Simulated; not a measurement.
## Cs2PtI6, a database entry at a rescaled volume

```
I Cs Pt
1.0
     0.00000    5.64936    5.64936
     5.64936    0.00000    5.64936
     5.64936    5.64936    0.00000
I Cs Pt
6 2 1
Direct
  0.76470 0.23530 0.23530
  0.23530 0.76470 0.23530
  0.23530 0.76470 0.76470
  0.76470 0.23530 0.76470
  0.23530 0.23530 0.76470
  0.76470 0.76470 0.23530
  0.25000 0.25000 0.25000
  0.75000 0.75000 0.75000
  0.00000 0.00000 0.00000
```

Method: PBE, no spin polarisation; PAW, plane waves to 420 eV, 5×5×5 Γ-centred mesh, fermi-dirac occupations (width 0.1 eV), atoms fixed.

Electronic structure: The gap is 0.50 eV, indirect (the least direct gap found is 0.54 eV).
Formation energy: -0.81 eV an atom against the elements' usual phases (free molecules for gases, crystals otherwise, with no correction for O₂ or N₂), so it is bound against them; other compounds may still compete. Relaxing would lower it.
Contacts: I–Pt at 2.66 Å: least valence density 0.51 e/Å³ and ELF 0.44 there. Cs–I at 4.00 Å: least valence density 0.05 e/Å³ and ELF 0.04 there, a closed-shell (ionic or weak) contact. Both are smooth PAW fields, read partly inside the augmentation spheres.
Forces: The largest is on I1 (and as large on other atoms): 0.49 eV/Å, components (0.49, 0.00, 0.00). It makes 180° with the line to a nearest neighbour, Pt9 at 2.66 Å, pointing away from it.
Stress: The pressure is 2.3 GPa (compression positive), so with the atoms held at these fractions the cell would first expand.

Origin: a database entry at a rescaled volume. Caveats: no spin-orbit coupling, which can shift this gap by tenths of an eV.

Timing: the run behind this (9 atoms in its input) took 90 s (wall time) on one thread of Intel Xeon Platinum 8488C (Sapphire Rapids). Launch command: `dft run input.yaml --threads 1 --pin off --max-ram 2560MiB --backend cpu --events-out ev --progress --plain --runs-dir out`. The host was shared with other jobs. The program was a development build.
